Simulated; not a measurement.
**TiPd: a vibration from a frozen displacement**

All numbers below come from DFT PBEsol, scalar-relativistic, plane waves, PAW. Cutoff 420 eV, Γ-centred 16×16×16 k-points, Gaussian smearing of 0.15 eV. No spin polarisation. Energies are free energies at this smearing, counted from the undisturbed cell; pressure is positive in compression.

The undisturbed cell (as given, not relaxed at this level; it stands at -6.9 GPa, and it needn't be the usual structure):

```
Ti Pd
1.0
     3.18000    0.00000    0.00000
     0.00000    3.18000    0.00000
     0.00000    0.00000    3.18000
Ti Pd
1 1
Direct
  0.50000 0.50000 0.50000
  0.00000 0.00000 0.00000
```

Every Ti atom is moved by x along the Cartesian unit vector (-0.577, -0.577, -0.577); the cell and all other atoms stay fixed. The cell's volume is 32.16 Å³; the moved atoms weigh 47.867 u together and the others 106.420 u. Some rows repeat others by symmetry and weren't run.

```
  x (Å)  ΔE (meV/cell) total force on the moved atoms along the move (eV/Å) pressure (GPa)
-0.1000          13.97                                                0.2820         -6.4942
-0.0875          10.68                                                0.2458         -6.5945
-0.0750           7.83                                                0.2098         -6.6814
-0.0625           5.43                                                0.1742         -6.7548
-0.0500           3.47                                                0.1391         -6.8148
-0.0375           1.95                                                0.1041         -6.8614
-0.0250           0.87                                                0.0693         -6.8948
-0.0125           0.22                                                0.0346         -6.9147
 0.0000           0.00                                                0.0000         -6.9214
 0.0125           0.22                                               -0.0346         -6.9147
 0.0250           0.87                                               -0.0693         -6.8948
 0.0375           1.95                                               -0.1041         -6.8614
 0.0500           3.47                                               -0.1391         -6.8148
 0.0625           5.43                                               -0.1742         -6.7548
 0.0750           7.83                                               -0.2098         -6.6814
 0.0875          10.68                                               -0.2458         -6.5945
 0.1000          13.97                                               -0.2820         -6.4942
```

**Question.** What frequency belongs to this motion?

**Answer.** The force constant is k = −dF/dx = 2.771 eV/Å², from the parabola through x = -0.0125, 0 and 0.0125. In every cell the moved atoms swing against the rest, so the mass is μ = m₁m₂/(m₁ + m₂) = 33.016 u, and ν̃ = 521.5 cm⁻¹ × √(|k|/μ) = 151 cm⁻¹, at this cell's pressure of -6.9 GPa. To first order in x, and within 1 %, the force on every atom lies along the move and, within each of the two groups, in proportion to the atom's mass, so this is itself a mode at the zone centre of this cell.

**Question.** How far does the harmonic law reach?

**Answer.** At x = -0.100 Å, kx²/2 = 13.86 meV against the computed 13.97 meV (+0.9 %): the well is still close to harmonic there.

In a metal these slopes depend on the k mesh and the smearing.

Cost: 9 of the runs behind this (PBEsol single point; inputs of 2 atoms) needed 7.8 to 24 s of wall time each (median 24 s), on one thread of Arm Neoverse V1. Launch command: `dft run input.yaml --threads 1 --pin off --max-ram 2560MiB --backend cpu --events-out ev --progress --plain --runs-dir out`. The hosts were shared, and the program was a development build.
